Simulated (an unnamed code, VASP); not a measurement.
BN in VASP and in the unnamed code

File INCAR:

```
  PREC = Accurate
  ENCUT = 600
  EDIFF = 1E-7
  ISMEAR = 0
  SIGMA = 0.02
  LREAL = F
  LASPH = T
  NELM = 100
  ALGO = Normal
  ISIF = 3
  LWAVE = F
  LCHARG = F
  GGA = PE
  IBRION = 2
  NSW = 100
  EDIFFG = -0.005
```

The input KPOINTS:

```
Automatic mesh
0
Gamma
  12 12 4
```

POSCAR

```
BN
1.0
    2.5022255373      0.0000000000      0.0000000000
   -1.2511127686      2.1669908813      0.0000000000
    0.0000000000      0.0000000000      6.7656542400
B N
2 2
Direct
    0.0000000000      0.0000000000      0.0000000000
    0.3333333300      0.6666666700      0.5000000000
    0.3333333300      0.6666666700      0.0000000000
    0.6666666700      0.3333333300      0.5000000000
```

Input for the unnamed code:

```yaml
crystal:
  lattice:
    - [2.5022255373, 0.0, 0.0]
    - [-1.2511127686, 2.1669908813, 0.0]
    - [0.0, 0.0, 6.76565424]
  atoms:
    - { symbol: B, position: [0.0, 0.0, 0.0] }
    - { symbol: B, position: [0.33333333, 0.66666667, 0.5] }
    - { symbol: "N", position: [0.33333333, 0.66666667, 0.0] }
    - { symbol: "N", position: [0.66666667, 0.33333333, 0.5] }
basis:
  ecutwfc: 420
kpoints:
  mp_grid: { grid: [12, 12, 4] }
hamiltonian:
  xc: pbe
scf:
  occupations: { method: gaussian, width: 0.02 }
output:
  forces: true
  stress: true
  eigenvalues: true
relax:
  adjacent_minimum: "off"
  f_tol: 0.005
  max_steps: 80
  cell: { stress_tol: 0.05 }
```

Measurements of this composition are mostly on another form, of space group No. 194.

Alike in both runs: task relaxation of cell and atoms; functional PBE; k mesh 12 × 12 × 4; occupations gaussian, width 0.02 eV; no spin polarisation.

|  | VASP | unnamed code |
| --- | --- | --- |
| version | VASP 6.6.1 | unnamed code |
| potentials or method | VASP PAW PBE potentials, release 64 (B, N) | scalar-relativistic, plane waves, PAW |
| plane-wave cutoff (eV) | 600 | 420 |
| valence electrons in the cell | 16 | 16 |

```tsv
	VASP	unnamed code	unnamed code less VASP
gap on the k mesh at the Fermi level, each at its own relaxed structure (eV)	4.52	4.38	-0.132
relaxed volume (Å³/atom)	10.56	11.42	+0.861
relaxed cell length with the largest relative difference (Å)	7.731	8.361	+0.6304
energy change over the relaxation (meV/atom)	-8	-11	-2.8
```

One of these differences is far larger than is usual between the two programs; its cause wasn't traced.

Caveats: the volume moved by over 15 %; this functional lacks dispersion, which binds the layers, so the pressure and a relaxed spacing across them are unreliable, and here the layers came unbound. A k mesh can miss the band edges. PBE gaps usually lie below the measured ones, often by a third to a half.

Run times:

|  | VASP | unnamed code |
| --- | --- | --- |
| wall time | not given | 12 s |
| run on | 1 core | 4 threads |
| processor | Intel Xeon Platinum 8488C (Sapphire Rapids) | Intel Xeon 6975P-C (Granite Rapids) |
| launch command | `mpirun -np 1 vasp_std > vasp.out` | `dft run input.yaml --threads 4 --pin off --max-ram 8192MiB --backend cpu --events-out ev --progress --plain --runs-dir out` |

Each run was timed once on a host shared with other jobs, which can slow it. The unnamed code's time covers its whole relaxation, of 24 steps. The unnamed code was a development build.
